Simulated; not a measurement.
**ZrN: field gradients as cell or settings change**

More tests of how the quadrupolar parameters of ZrN respond to changes of cell, atoms or settings. The cell is an entry of the Crystallography Open Database (COD). Planned: ions relaxed at fixed cell; a check of xc_grid with ecutwfc; functional r2SCAN at the relaxed positions; a check of dr2_threshold with method with width with shift.

Program: an electronic-structure code. Level of theory: DFT, PBE, plane-wave PAW, default files, scalar-relativistic, frozen cores, as far as a step names no other. These are calculated values, not measurements.

## 1. The starting structure

The structure is cubic, space group Fm-3m (No. 225). The conventional cell has a = 4.568 Å, b = 4.568 Å, c = 4.568 Å, α = 90.00°, β = 90.00°, γ = 90.00°. Around Zr (site symmetry m-3m) lie 6 N at 2.28 Å. N (site symmetry m-3m) has 6 Zr at 2.28 Å as nearest neighbours.

Structure file:

```xyz
2
Lattice="0.0000 2.2842 2.2842 2.2842 0.0000 2.2842 2.2842 2.2842 0.0000" Properties=species:S:1:pos:R:3 pbc="T T T"
Zr    0.0000    0.0000    0.0000
N     2.2842    2.2842    2.2842
```

The earlier run gave: no gap over 0.1 eV on the mesh, largest force 0.000 eV/Å, pressure 4.4 GPa.

Site by site (atoms counted from 1):

```tsv
site	atoms	first shell	V_zz (10²¹ V/m²)	η	C_Q (MHz)
Zr	1	6 N at 2.28 Å	0.00	–	0 (⁹¹Zr)
N	2	6 Zr at 2.28 Å	0.00	–	0 (¹⁴N)
```

Conventions: |V_zz| ≥ |V_yy| ≥ |V_xx|, η = (V_xx − V_yy)/V_zz, C_Q = eQV_zz/h. Q values from Pyykkö, Mol. Phys. 116, 1328 (2018).

## 2. Ions relaxed at fixed cell

File input.yaml:

```yaml
crystal:
  lattice:
    - [0.0, 2.284235, 2.284235]
    - [2.284235, 0.0, 2.284235]
    - [2.284235, 2.284235, 0.0]
  atoms:
    - { symbol: Zr, position: [0.0, 0.0, 0.0] }
    - { symbol: "N", position: [0.5, 0.5, 0.5] }
kpoints:
  mp_grid: { grid: [18, 18, 18] }
scf:
  occupations: { method: fermi_dirac, width: 0.05 }
hamiltonian:
  xc: pbe
  pseudopotentials: { kind: paw, frozen_core: stored }
output:
  forces: true
  stress: true
  populations: true
  efg: { quadrupole_moments_barn: { Zr: -0.176, "N": 0.02044 } }
  write_density: true
  write_potential: true
  elf: true
  volumetric_format: npy
relax:
  f_tol: 0.02
  max_steps: 60
```

The run is started by

```bash
dft run input.yaml --threads 1 --pin off --max-ram 3072MiB --backend cpu --events-out ev --progress --plain --runs-dir out
```

The log of the run, cut to the lines that bear on the results:

```text
Warning: output.stress: scf.convergence.dr2_threshold = 1e-7 eV (the SCF's general default) is looser than the 2e-10 eV advised for a printed stress (1e-10 eV for each atom of the cell: 2). What an SCF threshold leaves in a stress goes as its square root, and in the free energy as the [...]
Warning: RAYON_NUM_THREADS=1 ignored (pool sized by the plan → 1); use --threads N
Zr: output.efg is read without spin–orbit coupling, which moves field gradients at and beside such atoms by some per cent and up to a factor of two; PAW files take it under magnetization.noncollinear and magnetization.spin_orbit
[...]
Pseudopotentials: kind: paw
Pseudopotential: Zr, paw, valence charge 12, recommended cutoff 420 eV (normal), Zr.paw
Pseudopotential: N, paw, valence charge 5, recommended cutoff 420 eV (normal), N.paw
Functional definition: PBE
[...]
Crystal: 2 atoms, lattice volume = 23.837 Å³
Basis set: ecut = 420 eV, 459 PW (Γ), exchange–correlation on 48×48×48 points (8 copies of the dense FFT grid, shifted against one another)
Bands: 13, of which v1, the nominal top of the filled ones, is band 9 counted from 1 (8 counted from 0)
Symmetry: 48 space group operations
Space group: Fm-3m (ITA 225), of the structure as read, at distance tolerance 2.9e-5 Å
k-points: 195 of 5832
[...]
SCF iter   1: F=—  HF=-4571.306970 eV  |F-HF|=—  |Δ(HF+E_count)|=         —  Δρ=1.26e-3  dr2=4.07e-4  ethr=1.77e-3  ⟨swp⟩=5.1  Hψ=12528  notcnv=0
[...]
NSCF: frozen V_eff on 195 k-points
[...]
SCF converged after 6 iterations
Free energy (F): -4571.306767 eV
[...]
E sigma→0 (E₀):  -4571.303949 eV
Entropy (-TS):   -0.005637 eV (-2.818 meV/atom)
Fermi energy:    17.880558 eV
[...]
--- Forces (eV/Å), atoms counted from 1 ---
  atom   1  Zr    -0.00000000     0.00000000    -0.00000000
  atom   2  N      0.00000000    -0.00000000    -0.00000000
[...]
--- Stress (GPa, compression-positive) ---
        4.454094       0.000000      -0.000000
        0.000000       4.454094      -0.000000
       -0.000000      -0.000000       4.454094
  P = ⅓ Tr σ = 4.4541 GPa (44.541 kbar)
--- PAW observables at the nuclei: V_zz in 10²¹ V/m², potentials from the cell's mean, atoms counted from 1 ---
  atom   1  Zr V_zz =    +0.000000   η = 0.0000   by run symmetry: forbidden   C_q = -0.0000 MHz
            electrostatic potential = -5931.625862 V   contact ρ = none
  atom   2  N  V_zz =    +0.000000   η = 0.0000   by run symmetry: forbidden   C_q = +0.0000 MHz
            electrostatic potential = -524.104548 V   contact ρ = none
--- Band table (eV; the first three rows and the last of 195) ---
  k-point 0: bands = ["-31.6727", "-9.2842", "-9.2842", "-9.2842", "1.5555", "15.2116", "15.2116", "15.2116", "17.4806", "17.4806", "17.4806", "19.4925", "19.4925"]
[...]
--- Relaxed structure (1 steps of the walk, 1 accepted, 0 SCFs on fresh bases) ---
  F+E_penalty+E_count = -4571.30676737 eV   max|allowed force component| = 4.681e-29 eV/Å
  atoms:
    - { symbol: Zr, position: [0.0, 0.0, 0.0] }
    - { symbol: N, position: [0.49999999999999994, 0.49999999999999994, 0.49999999999999994] }
--- Löwdin populations: 2 sites ---
  site symbol       q [e]
     0     Zr     11.2335
     1      N      5.7037
  spilling = 0.003693 (of n_electrons = 17.000000)
```

It took 19 s on 1 thread of Intel Xeon at 2.50GHz (Skylake/Cascade Lake), shared host; peak memory 0.4 GiB.

No atom moved: the forces were under the tolerance from the start.

The run ends with no gap over 0.1 eV on the mesh, largest force 0.000 eV/Å, pressure 4.5 GPa.

Against step 1 (V_zz in 10²¹ V/m²):

| site | atoms | V_zz, step 1 | V_zz, step 2 | η, step 1 | η, step 2 |
| --- | --- | --- | --- | --- | --- |
| Zr | 1 | 0.00 | 0.00 | – | – |
| N | 2 | 0.00 | 0.00 | – | – |

Site by site (atoms counted from 1):

| site | atoms | first shell | V_zz (10²¹ V/m²) | η | C_Q (MHz) |
| --- | --- | --- | --- | --- | --- |
| Zr | 1 | 6 N at 2.28 Å | 0.00 | – | 0 (⁹¹Zr) |
| N | 2 | 6 Zr at 2.28 Å | 0.00 | – | 0 (¹⁴N) |

The maps below are laid out on this run's own conventional cell (a, b, c = 4.568, 4.568, 4.568 Å).

Density in a lattice plane of the grid's cell (edges 4.57 and 4.57 Å, at 0.000 of the third edge), which holds Zr and N.

Values in e/Å³, 12 rows by 12 columns:
```
4.12 3.58 1.18 0.36 0.69 2.01 3.03 2.00 0.69 0.36 1.18 3.57
1.75 1.18 0.40 0.22 0.35 0.69 0.95 0.69 0.35 0.22 0.40 1.18
0.46 0.36 0.22 0.17 0.22 0.36 0.46 0.36 0.22 0.17 0.22 0.36
0.95 0.69 0.35 0.22 0.40 1.18 1.75 1.18 0.40 0.22 0.35 0.69
3.03 2.01 0.69 0.36 1.18 3.58 4.12 3.57 1.18 0.36 0.69 2.00
3.57 3.03 0.95 0.46 1.75 4.12 2.65 4.12 1.75 0.46 0.95 3.03
3.03 2.00 0.69 0.36 1.18 3.57 4.12 3.58 1.18 0.36 0.69 2.01
0.95 0.69 0.35 0.22 0.40 1.18 1.75 1.18 0.40 0.22 0.35 0.69
0.46 0.36 0.22 0.17 0.22 0.36 0.46 0.36 0.22 0.17 0.22 0.36
1.75 1.18 0.40 0.22 0.35 0.69 0.95 0.69 0.35 0.22 0.40 1.18
4.12 3.57 1.18 0.36 0.69 2.00 3.03 2.01 0.69 0.36 1.18 3.58
2.65 4.12 1.75 0.46 0.95 3.03 3.57 3.03 0.95 0.46 1.75 4.12
```
Columns run along the first of these edges and rows up along the second, over one cell in 12 and 12 even steps from the bottom left corner. Atoms in the plane (fractional): Zr at (0.00, 0.00), Zr at (0.50, 0.50), N at (0.00, 0.50), N at (0.50, 0.00).

ELF in the same plane.

Ten even steps from ' ' (0.00) to '@' (0.81):
```
--++%%@@%%--..++@@@@%%++--++%%@@@@++..--%%@@%%++
%%@@@@@@**::..==%%@@@@%%%%%%@@@@%%==..::**@@@@@@
@@%%%%**--....==##%%@@@@@@@@@@%%##==....--**%%%%
====--::......::==++++******++++==::......::--==
................................................
****++++==::......::--======--::......::==++++**
@@@@@@%%##==....--**%%%%@@%%%%**--....==##%%@@@@
%%%%@@@@%%==..::**@@@@@@%%@@@@@@**::..==%%@@@@%%
--++%%@@@@++..--%%@@%%++--++%%@@%%--..++@@@@%%++
  ::##@@@@++..--%%@@##::  ::##@@%%--..++@@@@##::
--++%%@@@@++..--%%@@%%++--++%%@@%%--..++@@@@%%++
%%%%@@@@%%==..::**@@@@@@%%@@@@@@**::..==%%@@@@%%
@@@@@@%%##==....--**%%%%@@%%%%**--....==##%%@@@@
****++++==::......::--======--::......::==++++**
................................................
====--::......::==++++******++++==::......::--==
@@%%%%**--....==##%%@@@@@@@@@@%%##==....--**%%%%
%%@@@@@@**::..==%%@@@@%%%%%%@@@@%%==..::**@@@@@@
--++%%@@%%--..++@@@@%%++--++%%@@@@++..--%%@@%%++
  ::##@@%%--..++@@@@##::  ::##@@@@++..--%%@@##::
```
Columns run along the first of these edges and rows up along the second, over one cell in 24 and 20 even steps from the bottom left corner. Atoms in the plane (fractional): Zr at (0.00, 0.00), Zr at (0.50, 0.50), N at (0.00, 0.50), N at (0.50, 0.00).

Both are smooth fields of the valence electrons: close to the nuclei they are not physical.

Maxima of ELF outside the ion cores: 0.82 in the shell around N, 0.7 Å from N.

## 3. Settings changed: basis.xc_grid = 2, basis.ecutwfc = 350 eV

input.yaml: that of step 2 with these lines changed.

```diff
@@ -20,8 +20,4 @@
   efg: { quadrupole_moments_barn: { Zr: -0.176, "N": 0.02044 } }
-  write_density: true
-  write_potential: true
-  elf: true
-  volumetric_format: npy
-relax:
-  f_tol: 0.02
-  max_steps: 60
+basis:
+  xc_grid: 2
+  ecutwfc: "350 eV"
```

The run is started by

```bash
dft run input.yaml --threads 1 --pin off --max-ram 3072MiB --backend cpu --events-out ev --progress --plain --runs-dir out
```

The log of the run, cut to the lines that bear on the results:

```text
Warning: basis.ecutwfc = 350 eV is below the records' recommended 420 eV, and the density's cutoff is lower with it unless basis.ecutrho_ratio is high enough to keep the records' density cutoff: compare with a run at a higher cutoff
Warning: RAYON_NUM_THREADS=1 ignored (pool sized by the plan → 1); use --threads N
Zr: output.efg is read without spin–orbit coupling, which moves field gradients at and beside such atoms by some per cent and up to a factor of two; PAW files take it under magnetization.noncollinear and magnetization.spin_orbit
[...]
[... 4 set-up lines as earlier in the session ...]
[...]
Crystal: 2 atoms, lattice volume = 23.837 Å³
Basis set: ecut = 350 eV, 339 PW (Γ), exchange–correlation on 40×40×40 points (8 copies of the dense FFT grid, shifted against one another)
[...]
--- Forces (eV/Å), atoms counted from 1 ---
  atom   1  Zr    -0.00000000     0.00000000     0.00000000
  atom   2  N      0.00000000    -0.00000000    -0.00000000
[...]
--- Stress (GPa, compression-positive) ---
        4.634266       0.000000       0.000000
        0.000000       4.634266      -0.000000
        0.000000      -0.000000       4.634266
  P = ⅓ Tr σ = 4.6343 GPa (46.343 kbar)
--- PAW observables at the nuclei: V_zz in 10²¹ V/m², potentials from the cell's mean, atoms counted from 1 ---
  atom   1  Zr V_zz =    +0.000000   η = 0.0000   by run symmetry: forbidden   C_q = -0.0000 MHz
            electrostatic potential = -5931.658943 V   contact ρ = none
  atom   2  N  V_zz =    -0.000000   η = 0.0000   by run symmetry: forbidden   C_q = -0.0000 MHz
            electrostatic potential = -523.971918 V   contact ρ = none
--- Band table (eV; the first three rows and the last of 195) ---
  k-point 0: bands = ["-31.6717", "-9.2835", "-9.2835", "-9.2835", "1.5469", "15.2128", "15.2128", "15.2128", "17.4805", "17.4805", "17.4805", "19.4924", "19.4924"]
[...]
--- Löwdin populations: 2 sites ---
  site symbol       q [e]
     0     Zr     11.2324
     1      N      5.7060
  spilling = 0.003628 (of n_electrons = 17.000000)
```

Wall time 14 s (1 thread of Intel Xeon at 2.50GHz (Skylake/Cascade Lake), shared host); peak memory 0.35 GiB.

State: no gap over 0.1 eV on the mesh, largest force 0.000 eV/Å, pressure 4.6 GPa.

Beside the values of step 1 (V_zz in 10²¹ V/m²):

| site | atoms | V_zz, PBE, rigid cores | V_zz, new settings | η, PBE, rigid cores | η, new settings |
| --- | --- | --- | --- | --- | --- |
| Zr | 1 | 0.00 | 0.00 | – | – |
| N | 2 | 0.00 | 0.00 | – | – |

No site has a gradient above 0.15 × 10²¹ V/m² in either run. The free energy moved by +28.2 meV/atom. These settings are under the usual standard, and the error shows.

## 4. Functional r2SCAN at the relaxed positions

input.yaml: that of step 3 with these lines changed.

```diff
@@ -13,3 +13,3 @@
 hamiltonian:
-  xc: pbe
+  xc: r2scan
   pseudopotentials: { kind: paw, frozen_core: stored }
@@ -20,4 +20 @@
   efg: { quadrupole_moments_barn: { Zr: -0.176, "N": 0.02044 } }
-basis:
-  xc_grid: 2
-  ecutwfc: "350 eV"
```

The run is started by

```bash
dft run input.yaml --threads 1 --pin off --max-ram 3072MiB --backend cpu --events-out ev --progress --plain --runs-dir out
```

The log of the run, cut to the lines that bear on the results:

```text
Warning: RAYON_NUM_THREADS=1 ignored (pool sized by the plan → 1); use --threads N
Zr: output.efg is read without spin–orbit coupling, which moves field gradients at and beside such atoms by some per cent and up to a factor of two; PAW files take it under magnetization.noncollinear and magnetization.spin_orbit
[...]
[... 1 set-up line as earlier in the session ...]
Pseudopotential: Zr, paw, valence charge 12, recommended cutoff 500 eV (meta_gga), Zr.paw
Pseudopotential: N, paw, valence charge 5, recommended cutoff 500 eV (meta_gga), N.paw
Functional definition: r2SCAN
[...]
Crystal: 2 atoms, lattice volume = 23.837 Å³
Basis set: ecut = 500 eV, 609 PW (Γ), exchange–correlation on 96×96×96 points (64 copies of the dense FFT grid, shifted against one another)
Bands: 13, of which v1, the nominal top of the filled ones, is band 9 counted from 1 (8 counted from 0)
[... 1 set-up line as earlier in the session ...]
[...]
  atom   2  N      0.00000000    -0.00000000    -0.00000000
[...]
--- Stress (GPa, compression-positive) ---
        3.041449       0.000000      -0.000000
       -0.000000       3.041449      -0.000000
        0.000000       0.000000       3.041449
  P = ⅓ Tr σ = 3.0414 GPa (30.414 kbar)
--- PAW observables at the nuclei: V_zz in 10²¹ V/m², potentials from the cell's mean, atoms counted from 1 ---
  atom   1  Zr V_zz =    +0.000000   η = 0.0000   by run symmetry: forbidden   C_q = -0.0000 MHz
            electrostatic potential = -5931.046579 V   contact ρ = none
  atom   2  N  V_zz =    -0.000000   η = 0.0000   by run symmetry: forbidden   C_q = -0.0000 MHz
            electrostatic potential = -524.130631 V   contact ρ = none
--- Band table (eV; the first three rows and the last of 195) ---
  k-point 0: bands = ["-33.3650", "-10.2657", "-10.2657", "-10.2657", "0.6009", "15.0461", "15.0461", "15.0461", "17.6970", "17.6970", "17.6970", "19.7733", "19.7733"]
[...]
--- Löwdin populations: 2 sites ---
  site symbol       q [e]
     0     Zr     11.1742
     1      N      5.7609
  spilling = 0.003818 (of n_electrons = 17.000000)
```

It took 32 s on 1 thread of Intel Xeon at 2.50GHz (Skylake/Cascade Lake), shared host; peak memory 0.45 GiB.

State: no gap over 0.1 eV on the mesh, largest force 0.000 eV/Å, pressure 3.0 GPa.

Beside the values of step 2 (V_zz in 10²¹ V/m²):

| site | atoms | V_zz, PBE, rigid cores | V_zz, r2SCAN, rigid cores | η, PBE, rigid cores | η, r2SCAN, rigid cores |
| --- | --- | --- | --- | --- | --- |
| Zr | 1 | 0.00 | 0.00 | – | – |
| N | 2 | 0.00 | 0.00 | – | – |

## 5. Trying other settings (scf.convergence.dr2_threshold = 1e-11, scf.occupations.method = gaussian, scf.occupations.width = 0.2, kpoints.mp_grid.shift = [0.5, 0.5, 0.5])

input.yaml: that of step 4 with these lines changed.

```diff
@@ -9,7 +9,8 @@
 kpoints:
-  mp_grid: { grid: [18, 18, 18] }
+  mp_grid: { grid: [18, 18, 18], shift: [0.5, 0.5, 0.5] }
 scf:
-  occupations: { method: fermi_dirac, width: 0.05 }
+  occupations: { method: gaussian, width: 0.2 }
+  convergence: { dr2_threshold: 1.0e-11 }
 hamiltonian:
-  xc: r2scan
+  xc: pbe
   pseudopotentials: { kind: paw, frozen_core: stored }
```

The run is started by

```bash
dft run input.yaml --threads 1 --pin off --max-ram 3072MiB --backend cpu --events-out ev --progress --plain --runs-dir out
```

The log of the run, cut to the lines that bear on the results:

```text
Warning: crystal.symmetry: narrowed to the stabiliser of the k-point mesh — unitary ops 48 → 12; excluded 36 operations that carry a point of the 18×18×18 mesh (shift [0.5, 0.5, 0.5]) off the mesh (the run samples exactly the mesh kpoints.mp_grid names, as under crystal.symmetry.detect: [...]
Warning: RAYON_NUM_THREADS=1 ignored (pool sized by the plan → 1); use --threads N
Zr: output.efg is read without spin–orbit coupling, which moves field gradients at and beside such atoms by some per cent and up to a factor of two; PAW files take it under magnetization.noncollinear and magnetization.spin_orbit
[...]
[... 4 set-up lines as earlier in the session ...]
[...]
Crystal: 2 atoms, lattice volume = 23.837 Å³
Basis set: ecut = 420 eV, 459 PW (Γ), exchange–correlation on 48×48×48 points (8 copies of the dense FFT grid, shifted against one another)
[...]
Fermi energy:    17.894699 eV
[...]
--- Forces (eV/Å), atoms counted from 1 ---
  atom   1  Zr    -0.00000000     0.00000000    -0.00000000
  atom   2  N      0.00000000     0.00000000     0.00000000
[...]
--- Stress (GPa, compression-positive) ---
        4.471226      -0.069601      -0.069601
       -0.069601       4.471226      -0.069601
       -0.069601      -0.069601       4.471226
  P = ⅓ Tr σ = 4.4712 GPa (44.712 kbar)
--- PAW observables at the nuclei: V_zz in 10²¹ V/m², potentials from the cell's mean, atoms counted from 1 ---
  atom   1  Zr V_zz =    +0.013128   η = 0.0000   by run symmetry: allowed   C_q = -0.0559 MHz
            electrostatic potential = -5931.626547 V   contact ρ = none
  atom   2  N  V_zz =    +0.014324   η = 0.0000   by run symmetry: allowed   C_q = +0.0071 MHz
            electrostatic potential = -524.104306 V   contact ρ = none
--- Band table (eV; the first three rows and the last of 570) ---
  k-point 0: bands = ["-31.6710", "-9.2944", "-9.2842", "-9.2842", "1.5718", "15.1371", "15.1607", "15.1607", "17.5065", "17.5065", "17.5091", "19.5542", "19.5542"]
[...]
--- Löwdin populations: 2 sites ---
  site symbol       q [e]
     0     Zr     11.2336
     1      N      5.7036
  spilling = 0.003694 (of n_electrons = 17.000000)
```

Wall time 63 s (1 thread of Intel Xeon at 2.50GHz (Skylake/Cascade Lake), shared host); peak memory 0.47 GiB.

State: no gap over 0.1 eV on the mesh, largest force 0.000 eV/Å, pressure 4.5 GPa.

## 6. Outcome

| quantity | value |
| --- | --- |
| state (step 1) | no gap over 0.1 eV on the mesh, largest force 0.000 eV/Å, pressure 4.4 GPa |
| V_zz by site, step 1 (10²¹ V/m²) | all zero by symmetry |
| step 3 (basis.xc_grid = 2, basis.ecutwfc = 350 eV) against step 1 | no sizeable gradients; coarse settings |

In words: All gradients vanish by symmetry in step 1.
